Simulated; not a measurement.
# ZrO2 under changes of volume

One of the cells (11.730 Å³/atom); the others are scaled copies at fixed shape and fractional positions:

```
Zr O
1.0
     5.14870    0.00000    0.00000
     0.00000    5.20230    0.00000
    -0.84776    0.00000    5.25516
Zr O
4 8
Direct
  0.27620 0.46030 0.70900
  0.72380 0.96030 0.79100
  0.72380 0.53970 0.29100
  0.27620 0.03970 0.20900
  0.06940 0.16850 0.84630
  0.93060 0.66850 0.65370
  0.93060 0.83150 0.15370
  0.06940 0.33150 0.34630
  0.44900 0.74410 0.97920
  0.55100 0.24410 0.52080
  0.55100 0.25590 0.02080
  0.44900 0.75590 0.47920
```

- Program: an electronic-structure code
- Functional: exchange-only PBE
- Potentials or basis: built-in PAW
- Cutoff: 420 eV (not typed: the program's choice for these potentials)
- k mesh: 5 × 5 × 5
- Occupations: fermi-dirac, width 0.05 eV
- Spin: no spin polarisation

```tsv
volume (Å³/atom)	energy over the lowest point (meV/atom)	pressure (GPa)	gap on the mesh (eV)	largest force (eV/Å)
11.026	?	?	?	?
11.261	163.71	36.8	3.94	0.466
11.495	114.57	30.4	3.86	0.361
11.730	74.39	24.5	3.78	0.293
11.965	42.40	19.2	3.71	0.236
12.199	17.84	14.4	3.63	0.193
12.434	0.00	10.0	3.56	0.233
```

What does the run at 11.026 Å³/atom give?

Energy over the lowest point 222.80 meV/atom; pressure 43.9 GPa; gap on the mesh 4.03 eV; largest force 0.611 eV/Å.

Worked out: A Birch-Murnaghan fit of order 3 (a polynomial in V^(-2/3)) to the other rows has no minimum within the range. It gives 223.09 meV/atom at 11.026 Å³/atom, against the run's 222.80, and -dE/dV = 44.2 GPa, against 43.9. A straight line through the other rows of the gap, of slope -3.84 eV per unit of ln V, extrapolates to 4.02 eV, against the run's 4.03.

Energies are extrapolated to zero smearing.

Caveats: odd divisions of the mesh miss points on the zone boundary, where band edges often lie, so the gap on the mesh can be too wide; the PAW data sets come from PBE, with cores solved anew for the run's functional, which leaves a small shift of forces and pressure.

A mesh can miss the band edges. Spin-orbit coupling on Zr is left out.

Run times: 7 timed runs behind this (inputs of 12 atoms) took 10 to 16 s of wall time each (median 15 s), on 2 threads of Arm Neoverse V1. Launch command: `dft run input.yaml --threads 2 --pin off --max-ram 5120MiB --backend cpu --events-out ev --progress --plain --runs-dir out`. The hosts were shared, so the times are rough. The program was a development build.
